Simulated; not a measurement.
ZrO2: moving Zr off its site

ZrO2, Fm-3m, a = 5.070 Å (as given, not relaxed at this level: 3.0 GPa). This isn't the usual stable structure of the compound. The program: r2SCAN, PAW, 500 eV, Γ-centred 8×8×8 mesh on 3 atoms, Gaussian smearing 0.05 eV; no spin polarisation.

```yaml
crystal:
  lattice:
    - [0.00000, 2.53500, 2.53500]
    - [2.53500, 0.00000, 2.53500]
    - [2.53500, 2.53500, 0.00000]
  atoms:
    - { symbol: Zr, position: [0.00000, 0.00000, 0.00000] }
    - { symbol: O, position: [0.25000, 0.25000, 0.25000] }
    - { symbol: O, position: [0.75000, 0.75000, 0.75000] }
```

Atom 1 (Zr) moves by x along the unit vector (0.707, 0.707, 0.000), with its periodic images; all else is held. y is the free energy of the cell over the start, F the force along the path summed over the moved atoms. Symmetry makes y even in x.

```
  x (Å) y (meV) F (eV/Å)
-0.1000    29.69      0.62
-0.0500     7.19      0.29
 0.0000     0.00      0.00
 0.0125     0.45     -0.07
 0.0250     1.78     -0.14
 0.0375     4.03     -0.22
 0.0625        ?         ?
 0.0750    16.40     -0.45
 0.0875    22.52     -0.53
```

**Question.** Fit y = c2 x² + c4 x⁴ to the energies of the other rows, give the force constant, and predict energy and force of the missing row.

**Answer.** Least squares on the rows shown. y = 2847.1 x² + 12219 x⁴. The force constant is 2 c2 = 5.69 eV/Å², for the cell as given, at 3.0 GPa (for all images moving together, not for a lone atom). The force −dy/dx at the missing row is -0.37 eV/Å (computed -0.37). At x = 0.0625 the fit asked for gives 11.31 meV. The run gave 11.31 meV, the same to the digits shown.

Run times: 9 of the runs behind this (r2SCAN single point; inputs of 3 atoms) took 6.6 to 9.6 s of wall time each (median 8 s), on one thread of Intel Xeon at 2.5 GHz (Skylake/Cascade Lake) or Intel Xeon at 2.7 GHz. Launch command: `dft run input.yaml --threads 1 --pin off --max-ram 2560MiB --backend cpu --events-out ev --progress --plain --runs-dir out`. The hosts were shared, and the program was a development build.
